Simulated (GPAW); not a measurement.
# Cu3Pd (Pm-3m) in GPAW: a series of runs

Runs on Cu3Pd. Level: PBEsol. Tasks: relaxation of cell and atoms.

Program: GPAW 26.7.0. These are calculated values, not measurements. Logs are shortened: lines on timing, memory, paths and dates and some standing lists are left out, and cuts for length are marked. The log counts tension as positive stress, the text compression.

## 1. The crystal as given

Symmetry: Pm-3m, No. 221, cubic system. Conventional cell: a = 3.690 Å, b = 3.690 Å, c = 3.690 Å, α = 90.00°, β = 90.00°, γ = 90.00°. Around Pd (site symmetry m-3m) lie 12 Cu at 2.61 Å. Around Cu (site symmetry 4/mmm) lie 4 Pd at 2.61 Å and 8 Cu at 2.61 Å.

## 2. Relaxation of cell and atoms, PBEsol

File run.py:

```python
from ase import Atoms
from ase.filters import FrechetCellFilter
from ase.io import write
from ase.optimize import BFGS
from gpaw import GPAW, PW, setup_paths

setup_paths.insert(0, '.')

atoms = Atoms(['Pd', 'Cu', 'Cu', 'Cu'],
              cell=[[3.69, 0.0, 0.0],
                    [0.0, 3.69, 0.0],
                    [0.0, 0.0, 3.69]],
              scaled_positions=[[0.0, 0.0, 0.0],
                                [0.5, 0.5, 0.0],
                                [0.5, 0.0, 0.5],
                                [0.0, 0.5, 0.5]],
              pbc=True)

calc = GPAW(mode=PW(600),
            xc='PBEsol',
            kpts={'size': (7, 7, 7), 'gamma': True},
            occupations={'name': 'fermi-dirac', 'width': 0.05},
            nbands=45,
            convergence={'density': 1e-05, 'forces': 0.0001},
            maxiter=150,
            txt='gpaw.txt')
atoms.calc = calc
opt = BFGS(FrechetCellFilter(atoms), trajectory='relax.traj', logfile='-')
done = opt.run(fmax=0.02, steps=60)
calc.write('gs.gpw')
write('result.traj', atoms)
print('Converged:', done)
print('Cell:', atoms.cell.cellpar().round(4))
print('Volume:', round(atoms.get_volume(), 4))
print(atoms.get_scaled_positions().round(5))
```

Potentials or basis: PAW data sets generated in the run's folder for this functional, pw.

Started as:

```bash
$ gpaw-setup -f PBEsol Cu Pd
$ OMP_NUM_THREADS=1 python run.py
```

gpaw.txt:

```text
__  _  _
 | _ |_)|_||  |
 |__||  | ||/\| - 26.7.0

Input parameters:
  mode=PW(ecut=600.0),
  convergence={'density': 1e-05, 'forces': 0.0001},
  kpts=MonkhorstPack(size=(7, 7, 7), gamma=True),
  maxiter=150,
  nbands=45,
  occupations=Occupations(name='fermi-dirac', width=0.05),
  xc=XC(name='PBEsol')

Diagonalizing LCAO Hamiltonian
Converting LCAO to pw mode
   .--------.
  /|        |
 * |        |
 | |        |
 |Cu        |
 | .-Cu-----.
 |/   Cu   /
 Pd-------*

Atoms  # Å, Bohr magnetons
|   | symbol |        x |        y |        z |    initial magnetic moments |
|---|--------|----------|----------|----------|-----------------------------|
| 0 |     Pd | 0.000000 | 0.000000 | 0.000000 | ( 0.0000,  0.0000,  0.0000) |
| 1 |     Cu | 1.845000 | 1.845000 | 0.000000 | ( 0.0000,  0.0000,  0.0000) |
| 2 |     Cu | 1.845000 | 0.000000 | 1.845000 | ( 0.0000,  0.0000,  0.0000) |
| 3 |     Cu | 0.000000 | 1.845000 | 1.845000 | ( 0.0000,  0.0000,  0.0000) |

Unit cell  # Å
| periodic |        x |        y |        z |  lengths |    angles |
|----------|----------|----------|----------|----------|-----------|
|      yes | 3.690000 | 0.000000 | 0.000000 | 3.690000 | 90.000000 |
|      yes | 0.000000 | 3.690000 | 0.000000 | 3.690000 | 90.000000 |
|      yes | 0.000000 | 0.000000 | 3.690000 | 3.690000 | 90.000000 |

Number of symmetries: 48
Symmetry operations  # r_c * U_cc + t_c -> r_c
|    | kind |            matrix            |
|----|------|------------------------------|
|  0 |  E   |  1, 0, 0,  0, 1, 0,  0, 0, 1 |
|  1 |  σ   |  1, 0, 0,  0, 1, 0,  0, 0,-1 |
|  2 |  σ   |  1, 0, 0,  0, 0, 1,  0, 1, 0 |
|  3 |  C4  |  1, 0, 0,  0, 0, 1,  0,-1, 0 |
|  4 |  C4  |  1, 0, 0,  0, 0,-1,  0, 1, 0 |
|  5 |  σ   |  1, 0, 0,  0, 0,-1,  0,-1, 0 |
|  6 |  σ   |  1, 0, 0,  0,-1, 0,  0, 0, 1 |
|  7 |  C2  |  1, 0, 0,  0,-1, 0,  0, 0,-1 |
|  8 |  σ   |  0, 1, 0,  1, 0, 0,  0, 0, 1 |
|  9 |  C2  |  0, 1, 0,  1, 0, 0,  0, 0,-1 |
| 10 |  C3  |  0, 1, 0,  0, 0, 1,  1, 0, 0 |
| 11 |  S6  |  0, 1, 0,  0, 0, 1, -1, 0, 0 |
| 12 |  S6  |  0, 1, 0,  0, 0,-1,  1, 0, 0 |
| 13 |  C3  |  0, 1, 0,  0, 0,-1, -1, 0, 0 |
[... 238 lines left out ...]
Forces  # eV/Ang
|        x |        y |        z |
|----------|----------|----------|
|  0.00000 |  0.00000 |  0.00000 |  # Pd   0
| -0.00000 | -0.00000 |  0.00000 |  # Cu   1
| -0.00000 |  0.00000 | -0.00000 |  # Cu   2
|  0.00000 | -0.00000 | -0.00000 |  # Cu   3

Interpolating wave functions to new cell
   .--------.
  /|        |
 * |        |
 |Cu        |
 | |  Cu    |
 | .--------.
 |/    Cu  /
 Pd-------*

Atoms  # Å, Bohr magnetons
|   | symbol |        x |        y |        z |    initial magnetic moments |
|---|--------|----------|----------|----------|-----------------------------|
| 0 |     Pd | 0.000000 | 0.000000 | 0.000000 | ( 0.0000,  0.0000,  0.0000) |
| 1 |     Cu | 1.843351 | 1.843351 | 0.000000 | ( 0.0000,  0.0000,  0.0000) |
| 2 |     Cu | 1.843351 | 0.000000 | 1.843351 | ( 0.0000,  0.0000,  0.0000) |
| 3 |     Cu | 0.000000 | 1.843351 | 1.843351 | ( 0.0000,  0.0000,  0.0000) |

Unit cell  # Å
| periodic |        x |        y |        z |  lengths |    angles |
|----------|----------|----------|----------|----------|-----------|
|      yes | 3.686702 | 0.000000 | 0.000000 | 3.686702 | 90.000000 |
|      yes | 0.000000 | 3.686702 | 0.000000 | 3.686702 | 90.000000 |
|      yes | 0.000000 | 0.000000 | 3.686702 | 3.686702 | 90.000000 |

Number of symmetries: 48
Symmetry operations  # r_c * U_cc + t_c -> r_c
|    | kind |            matrix            |
|----|------|------------------------------|
|  0 |  E   |  1, 0, 0,  0, 1, 0,  0, 0, 1 |
|  1 |  σ   |  1, 0, 0,  0, 1, 0,  0, 0,-1 |
|  2 |  σ   |  1, 0, 0,  0, 0, 1,  0, 1, 0 |
|  3 |  C4  |  1, 0, 0,  0, 0, 1,  0,-1, 0 |
|  4 |  C4  |  1, 0, 0,  0, 0,-1,  0, 1, 0 |
|  5 |  σ   |  1, 0, 0,  0, 0,-1,  0,-1, 0 |
|  6 |  σ   |  1, 0, 0,  0,-1, 0,  0, 0, 1 |
|  7 |  C2  |  1, 0, 0,  0,-1, 0,  0, 0,-1 |
|  8 |  σ   |  0, 1, 0,  1, 0, 0,  0, 0, 1 |
|  9 |  C2  |  0, 1, 0,  1, 0, 0,  0, 0,-1 |
| 10 |  C3  |  0, 1, 0,  0, 0, 1,  1, 0, 0 |
| 11 |  S6  |  0, 1, 0,  0, 0, 1, -1, 0, 0 |
| 12 |  S6  |  0, 1, 0,  0, 0,-1,  1, 0, 0 |
| 13 |  C3  |  0, 1, 0,  0, 0,-1, -1, 0, 0 |
[... 235 lines left out ...]
Forces  # eV/Ang
|        x |        y |        z |
|----------|----------|----------|
|  0.00000 |  0.00000 |  0.00000 |  # Pd   0
| -0.00000 | -0.00000 | -0.00000 |  # Cu   1
|  0.00000 |  0.00000 | -0.00000 |  # Cu   2
|  0.00000 |  0.00000 |  0.00000 |  # Cu   3

Interpolating wave functions to new cell

        Cu
            Cu
             Cu
       Pd

Atoms  # Å, Bohr magnetons
|   | symbol |         x |        y |         z |    initial magnetic moments |
|---|--------|-----------|----------|-----------|-----------------------------|
| 0 |     Pd |  0.000000 | 0.000000 |  0.000000 | ( 0.0000,  0.0000,  0.0000) |
| 1 |     Cu |  1.832862 | 1.832862 | -0.000000 | ( 0.0000,  0.0000,  0.0000) |
| 2 |     Cu |  1.832862 | 0.000000 |  1.832862 | ( 0.0000,  0.0000,  0.0000) |
| 3 |     Cu | -0.000000 | 1.832862 |  1.832862 | ( 0.0000,  0.0000,  0.0000) |

Unit cell  # Å
| periodic |         x |         y |        z |  lengths |    angles |
|----------|-----------|-----------|----------|----------|-----------|
|      yes |  3.665724 | -0.000000 | 0.000000 | 3.665724 | 90.000000 |
|      yes | -0.000000 |  3.665724 | 0.000000 | 3.665724 | 90.000000 |
|      yes |  0.000000 | -0.000000 | 3.665724 | 3.665724 | 90.000000 |

Number of symmetries: 48
Symmetry operations  # r_c * U_cc + t_c -> r_c
|    | kind |            matrix            |
|----|------|------------------------------|
|  0 |  E   |  1, 0, 0,  0, 1, 0,  0, 0, 1 |
|  1 |  σ   |  1, 0, 0,  0, 1, 0,  0, 0,-1 |
|  2 |  σ   |  1, 0, 0,  0, 0, 1,  0, 1, 0 |
|  3 |  C4  |  1, 0, 0,  0, 0, 1,  0,-1, 0 |
|  4 |  C4  |  1, 0, 0,  0, 0,-1,  0, 1, 0 |
|  5 |  σ   |  1, 0, 0,  0, 0,-1,  0,-1, 0 |
|  6 |  σ   |  1, 0, 0,  0,-1, 0,  0, 0, 1 |
|  7 |  C2  |  1, 0, 0,  0,-1, 0,  0, 0,-1 |
|  8 |  σ   |  0, 1, 0,  1, 0, 0,  0, 0, 1 |
|  9 |  C2  |  0, 1, 0,  1, 0, 0,  0, 0,-1 |
| 10 |  C3  |  0, 1, 0,  0, 0, 1,  1, 0, 0 |
| 11 |  S6  |  0, 1, 0,  0, 0, 1, -1, 0, 0 |
| 12 |  S6  |  0, 1, 0,  0, 0,-1,  1, 0, 0 |
| 13 |  C3  |  0, 1, 0,  0, 0,-1, -1, 0, 0 |
[... 221 lines left out ...]
|         30 |        20.669 |     0.000 |
|         31 |        20.669 |     0.000 |
|        ... |               |           |
|         44 |        33.833 |     0.000 |

No gap
No difference between direct/indirect transitions

Stress tensor  # eV/Ang^3
|         x |         y |         z |
|-----------|-----------|-----------|
| -0.000496 |  0.000000 |  0.000000 |
|  0.000000 | -0.000496 |  0.000000 |
|  0.000000 |  0.000000 | -0.000496 |

Forces  # eV/Ang
|        x |        y |       z |
|----------|----------|---------|
|  0.00000 |  0.00000 | 0.00000 |  # Pd   0
|  0.00000 |  0.00000 | 0.00000 |  # Cu   1
|  0.00000 | -0.00000 | 0.00000 |  # Cu   2
| -0.00000 |  0.00000 | 0.00000 |  # Cu   3

# Writing to gs.gpw (mode='')
```

Run time: 87 s. Hardware: 1 thread of Arm Neoverse V2, shared host; peak memory 0.22 GiB.

Results:

```
Free energy                            : -17.6804 eV
Relaxed volume                         : 12.31 Å³/atom
Relaxed cell                           : a = 3.666 Å, b = 3.666 Å, c = 3.666 Å, α = 90.00°, β = 90.00°, γ = 90.00°
Space group after relaxing (to 0.05 Å) : Pm-3m (No. 221)
Energy gained by relaxing              : 2.2 meV/atom
Ionic steps                            : 3
Pressure after relaxing                : 0.1 GPa
Band gap on the k mesh                 : none (metal or under the smearing width)
```

Step by step:
```
step  energy change (eV)  largest force (eV/Å)  pressure (GPa)  volume (Å³)
   1              0.0000                0.0000           -3.19        50.24
   2             -0.0024                0.0000           -2.77        50.11
   3             -0.0089                0.0000            0.08        49.26
```

Final structure:
```cif
data_structure
_symmetry_space_group_name_H-M 'P 1'
_symmetry_Int_Tables_number 1
_cell_length_a 3.6657
_cell_length_b 3.6657
_cell_length_c 3.6657
_cell_angle_alpha 90.000
_cell_angle_beta 90.000
_cell_angle_gamma 90.000
_cell_volume 49.26
loop_
_atom_site_label
_atom_site_type_symbol
_atom_site_fract_x
_atom_site_fract_y
_atom_site_fract_z
_atom_site_occupancy
Pd1 Pd 0.00000 0.00000 0.00000 1
Cu1 Cu 0.50000 0.50000 0.00000 1
Cu2 Cu 0.50000 0.00000 0.50000 1
Cu3 Cu 0.00000 0.50000 0.50000 1
```

Caveat: with these Cu and Au data sets, volumes or pressures lay over 1.5 % or 2 GPa off other programs in two to four cells of ten; the real-space grid changes only in steps as the cell moves.

## 3. Relaxation of cell and atoms, PBEsol, target pressure 2 GPa, at which the enthalpy is minimised

run.py, as its differences from that of step 2:

```diff
@@ -4,2 +4,3 @@
 from ase.optimize import BFGS
+from ase.units import GPa
 from gpaw import GPAW, PW, setup_paths
@@ -27,3 +28,3 @@
 atoms.calc = calc
-opt = BFGS(FrechetCellFilter(atoms), trajectory='relax.traj', logfile='-')
+opt = BFGS(FrechetCellFilter(atoms, scalar_pressure=2 * GPa), trajectory='relax.traj', logfile='-')
 done = opt.run(fmax=0.02, steps=60)
```

Potentials or basis: PAW data sets generated in the run's folder for this functional, pw.

Started as:

```bash
$ gpaw-setup -f PBEsol Cu Pd
$ OMP_NUM_THREADS=1 python run.py
```

Run time: 90 s. Hardware: 1 thread of Arm Neoverse V2, shared host; peak memory 0.21 GiB.

The run converged. Its results:

```yaml
Free_energy: -17.6755 eV
Relaxed_volume: 12.17 Å³/atom
Relaxed_cell: a = 3.651 Å, b = 3.651 Å, c = 3.651 Å, α = 90.00°, β = 90.00°, γ = 90.00°
Space_group_after_relaxing_to_0.05_Å: Pm-3m (No. 221)
Energy_change_on_relaxing_the_enthalpy_is_what_falls: -1.0 meV/atom
Ionic_steps: 3
Pressure_after_relaxing: 2.2 GPa
Band_gap_on_the_k_mesh: none (metal or under the smearing width)
```

Step by step:
```tsv
step	energy change (eV)	largest force (eV/Å)	pressure (GPa)	volume (Å³)
1	0.0000	0.0000	-3.19	50.24
2	-0.0037	0.0000	-2.50	50.02
3	-0.0041	0.0000	2.24	48.67
```

Final structure:
```
Pd Cu
1.0
     3.65106    0.00000    0.00000
     0.00000    3.65106    0.00000
     0.00000    0.00000    3.65106
Pd Cu
1 3
Direct
  0.00000 0.00000 0.00000
  0.50000 0.50000 0.00000
  0.50000 0.00000 0.50000
  0.00000 0.50000 0.50000
```

Levels at points of the mesh, in eV from the Fermi level:
| k point | band 20 | band 21 | band 22 | band 23 | band 24 | band 25 | band 26 | band 27 | band 28 | band 29 |
| --- | --- | --- | --- | --- | --- | --- | --- | --- | --- | --- |
| (0.00, 0.00, 0.00) | -0.85 | -0.85 | -0.40 | -0.40 | -0.40 | 2.02 | 2.02 | 2.02 | 8.49 | 8.59 |

Caveat: with these Cu and Au data sets, volumes or pressures lay over 1.5 % or 2 GPa off other programs in two to four cells of ten; the real-space grid changes only in steps as the cell moves.

## 4. Relaxation of cell and atoms, PBEsol, target pressure 5 GPa, at which the enthalpy is minimised

run.py, as its differences from that of step 3:

```diff
@@ -28,3 +28,3 @@
 atoms.calc = calc
-opt = BFGS(FrechetCellFilter(atoms, scalar_pressure=2 * GPa), trajectory='relax.traj', logfile='-')
+opt = BFGS(FrechetCellFilter(atoms, scalar_pressure=5 * GPa), trajectory='relax.traj', logfile='-')
 done = opt.run(fmax=0.02, steps=60)
```

Potentials or basis: PAW data sets generated in the run's folder for this functional, pw.

Started as:

```bash
$ gpaw-setup -f PBEsol Cu Pd
$ OMP_NUM_THREADS=1 python run.py
```

gpaw.txt:

```text
__  _  _
 | _ |_)|_||  |
 |__||  | ||/\| - 26.7.0

Input parameters:
  mode=PW(ecut=600.0),
  convergence={'density': 1e-05, 'forces': 0.0001},
  kpts=MonkhorstPack(size=(7, 7, 7), gamma=True),
  maxiter=150,
  nbands=45,
  occupations=Occupations(name='fermi-dirac', width=0.05),
  xc=XC(name='PBEsol')

Diagonalizing LCAO Hamiltonian
Converting LCAO to pw mode
   .--------.
  /|        |
 * |        |
 | |        |
 |Cu        |
 | .-Cu-----.
 |/   Cu   /
 Pd-------*

Atoms  # Å, Bohr magnetons
|   | symbol |        x |        y |        z |    initial magnetic moments |
[... 858 lines left out ...]
| 0 |     Pd |  0.000000 | -0.000000 | 0.000000 | ( 0.0000,  0.0000,  0.0000) |
| 1 |     Cu |  1.816900 |  1.816900 | 0.000000 | ( 0.0000,  0.0000,  0.0000) |
| 2 |     Cu |  1.816900 | -0.000000 | 1.816900 | ( 0.0000,  0.0000,  0.0000) |
| 3 |     Cu | -0.000000 |  1.816900 | 1.816900 | ( 0.0000,  0.0000,  0.0000) |

Unit cell  # Å
| periodic |         x |         y |        z |  lengths |    angles |
|----------|-----------|-----------|----------|----------|-----------|
|      yes |  3.633800 | -0.000000 | 0.000000 | 3.633800 | 90.000000 |
|      yes | -0.000000 |  3.633800 | 0.000000 | 3.633800 | 90.000000 |
|      yes |  0.000000 |  0.000000 | 3.633800 | 3.633800 | 90.000000 |

Number of symmetries: 48
Symmetry operations  # r_c * U_cc + t_c -> r_c
|    | kind |            matrix            |
|----|------|------------------------------|
|  0 |  E   |  1, 0, 0,  0, 1, 0,  0, 0, 1 |
|  1 |  σ   |  1, 0, 0,  0, 1, 0,  0, 0,-1 |
|  2 |  σ   |  1, 0, 0,  0, 0, 1,  0, 1, 0 |
|  3 |  C4  |  1, 0, 0,  0, 0, 1,  0,-1, 0 |
|  4 |  C4  |  1, 0, 0,  0, 0,-1,  0, 1, 0 |
|  5 |  σ   |  1, 0, 0,  0, 0,-1,  0,-1, 0 |
|  6 |  σ   |  1, 0, 0,  0,-1, 0,  0, 0, 1 |
|  7 |  C2  |  1, 0, 0,  0,-1, 0,  0, 0,-1 |
|  8 |  σ   |  0, 1, 0,  1, 0, 0,  0, 0, 1 |
[... 230 lines left out ...]
No gap
No difference between direct/indirect transitions

Stress tensor  # eV/Ang^3
|         x |         y |         z |
|-----------|-----------|-----------|
| -0.031002 | -0.000000 |  0.000000 |
| -0.000000 | -0.031002 |  0.000000 |
|  0.000000 |  0.000000 | -0.031002 |

Forces  # eV/Ang
|        x |       y |        z |
|----------|---------|----------|
|  0.00000 | 0.00000 | -0.00000 |  # Pd   0
|  0.00000 | 0.00000 |  0.00000 |  # Cu   1
|  0.00000 | 0.00000 | -0.00000 |  # Cu   2
| -0.00000 | 0.00000 | -0.00000 |  # Cu   3

# Writing to gs.gpw (mode='')
```

stdout:

```text
Step          Energy          fmax
BFGS:    0      -16.103655        0.642386
BFGS:    1      -16.119761        0.552424
BFGS:    2      -16.161608        0.043791
BFGS:    3      -16.161997        0.002466
Converged: True
Cell: [ 3.6338  3.6338  3.6338 90.     90.     90.    ]
Volume: 47.9825
[[0.  0.  0. ]
 [0.5 0.5 0. ]
 [0.5 0.  0.5]
 [0.  0.5 0.5]]
```

Run time: 1.9 min. Hardware: 1 thread of Arm Neoverse V2, shared host; peak memory 0.25 GiB.

What came out:

- Free energy: -17.6594 eV
- Relaxed volume: 12.00 Å³/atom
- Relaxed cell: a = 3.634 Å, b = 3.634 Å, c = 3.634 Å, α = 90.00°, β = 90.00°, γ = 90.00°
- Space group after relaxing (to 0.05 Å): Pm-3m (No. 221)
- Energy change on relaxing (the enthalpy is what falls): +3.0 meV/atom
- Ionic steps: 4
- Pressure after relaxing: 5.0 GPa
- Band gap on the k mesh: none (metal or under the smearing width)

The path:
| step | energy change (eV) | largest force (eV/Å) | pressure (GPa) | volume (Å³) |
| --- | --- | --- | --- | --- |
| 1 | 0.0000 | 0.0000 | -3.19 | 50.24 |
| 2 | -0.0054 | 0.0000 | -2.10 | 49.90 |
| 3 | 0.0169 | 0.0000 | 5.59 | 47.83 |
| 4 | 0.0119 | 0.0000 | 4.97 | 47.98 |

Final structure:
```cif
data_structure
_symmetry_space_group_name_H-M 'P 1'
_symmetry_Int_Tables_number 1
_cell_length_a 3.6338
_cell_length_b 3.6338
_cell_length_c 3.6338
_cell_angle_alpha 90.000
_cell_angle_beta 90.000
_cell_angle_gamma 90.000
_cell_volume 47.98
loop_
_atom_site_label
_atom_site_type_symbol
_atom_site_fract_x
_atom_site_fract_y
_atom_site_fract_z
_atom_site_occupancy
Pd1 Pd 0.00000 0.00000 0.00000 1
Cu1 Cu 0.50000 0.50000 0.00000 1
Cu2 Cu 0.50000 0.00000 0.50000 1
Cu3 Cu 0.00000 0.50000 0.50000 1
```

Levels at points of the mesh, in eV from the Fermi level:
```tsv
k point	band 20	band 21	band 22	band 23	band 24	band 25	band 26	band 27	band 28	band 29
(0.00, 0.00, 0.00)	-0.86	-0.86	-0.39	-0.39	-0.39	2.01	2.01	2.01	8.59	8.72
```

Caveat: with these Cu and Au data sets, volumes or pressures lay over 1.5 % or 2 GPa off other programs in two to four cells of ten; the real-space grid changes only in steps as the cell moves.

## 5. Summary

| cell | target pressure | gap on the mesh (eV) | pressure (GPa) |
| --- | --- | --- | --- |
| relaxed | - | none | 0.1 |
| relaxed to 2 GPa | 2 GPa | none | 2.2 |
| relaxed to 5 GPa | 5 GPa | none | 5.0 |

Alike in all rows: task relaxation of cell and atoms; level PBEsol; potentials or basis PAW data sets generated in the run's folder for this functional, pw; no spin polarisation; k mesh 7 × 7 × 7; cutoff (eV) 600; smearing fermi-dirac 0.05 eV.

Caveats: with these Cu and Au data sets, volumes or pressures lay over 1.5 % or 2 GPa off other programs in two to four cells of ten; the real-space grid changes only in steps as the cell moves.

Total energies depend on the potentials used, so only differences within one code and one set of settings carry meaning.
